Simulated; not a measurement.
LiPt: do energies and stresses tell the same story?

All numbers below come from DFT PBE, scalar-relativistic, plane waves, PAW.

Cutoff 420 eV; k points 18×18×10 on the computed 2-atom cell (Γ-centred); Gaussian smearing, width 0.10 eV; no spin polarisation.

Relaxed cell: P-6m2, a = 2.760 Å, b = 2.760 Å, c = 4.229 Å, α = 90.00°, β = 90.00°, γ = 120.00°, 2 atoms in the primitive cell. Whether it is the stable form of this composition wasn't checked.

Energies at zero smearing and pressures from the stress tensor, at volumes with shape and atoms relaxed:
```json
{"V (Å³/atom)": "12.275", "E − E(first) (meV/atom)": "0.00", "P (GPa)": "18.19"}
{"V (Å³/atom)": "12.693", "E − E(first) (meV/atom)": "-39.89", "P (GPa)": "12.50"}
{"V (Å³/atom)": "13.111", "E − E(first) (meV/atom)": "-66.01", "P (GPa)": "7.66"}
{"V (Å³/atom)": "13.530", "E − E(first) (meV/atom)": "-80.43", "P (GPa)": "3.53"}
{"V (Å³/atom)": "13.948", "E − E(first) (meV/atom)": "-84.90", "P (GPa)": "0.01"}
{"V (Å³/atom)": "14.367", "E − E(first) (meV/atom)": "-80.89", "P (GPa)": "-2.98"}
{"V (Å³/atom)": "14.785", "E − E(first) (meV/atom)": "-69.65", "P (GPa)": "-5.54"}
{"V (Å³/atom)": "15.343", "E − E(first) (meV/atom)": "-45.25", "P (GPa)": "-8.35"}
```

Check P = −dE/dV between neighbouring volumes, and get the bulk modulus from the pressures alone.

With 1 eV/Å³ = 160.2 GPa:
```json
{"middle V (Å³/atom)": "12.484", "−ΔE/ΔV (GPa)": "15.272", "mean P (GPa)": "15.349"}
{"middle V (Å³/atom)": "12.902", "−ΔE/ΔV (GPa)": "10.001", "mean P (GPa)": "10.080"}
{"middle V (Å³/atom)": "13.321", "−ΔE/ΔV (GPa)": "5.521", "mean P (GPa)": "5.593"}
{"middle V (Å³/atom)": "13.739", "−ΔE/ΔV (GPa)": "1.713", "mean P (GPa)": "1.772"}
{"middle V (Å³/atom)": "14.158", "−ΔE/ΔV (GPa)": "-1.534", "mean P (GPa)": "-1.485"}
{"middle V (Å³/atom)": "14.576", "−ΔE/ΔV (GPa)": "-4.305", "mean P (GPa)": "-4.261"}
{"middle V (Å³/atom)": "15.064", "−ΔE/ΔV (GPa)": "-7.008", "mean P (GPa)": "-6.945"}
```

The two differ by 0.08 GPa at most. The mean of two end pressures misses the average over a step by about ΔV² P″/12, up to 0.08 GPa here; with that taken off 0.02 GPa remains. Around V = 13.948 Å³/atom, the two neighbours give B = −V ΔP/ΔV = 13.948 × 6.51 / 0.837 = 108.6 GPa, against B0 = 107.9 GPa from the Birch–Murnaghan fit of the energies.

Spin–orbit coupling is left out, which can shift energies with elements as heavy as these.

Wall time of the runs with 2 atoms in the input, where recorded: PBE fixed-volume relaxation (7 runs), 34 to 44 s each; PBE single point, 42 s; PBE cell relaxation, 46 s. They ran on one thread of Arm Neoverse V1. Launch command: `dft run input.yaml --threads 1 --pin off --max-ram 2560MiB --backend cpu --events-out ev --progress --plain --runs-dir out`. Each time covers all that its run computed. The hosts were shared, so the times are rough. The program was a development build.
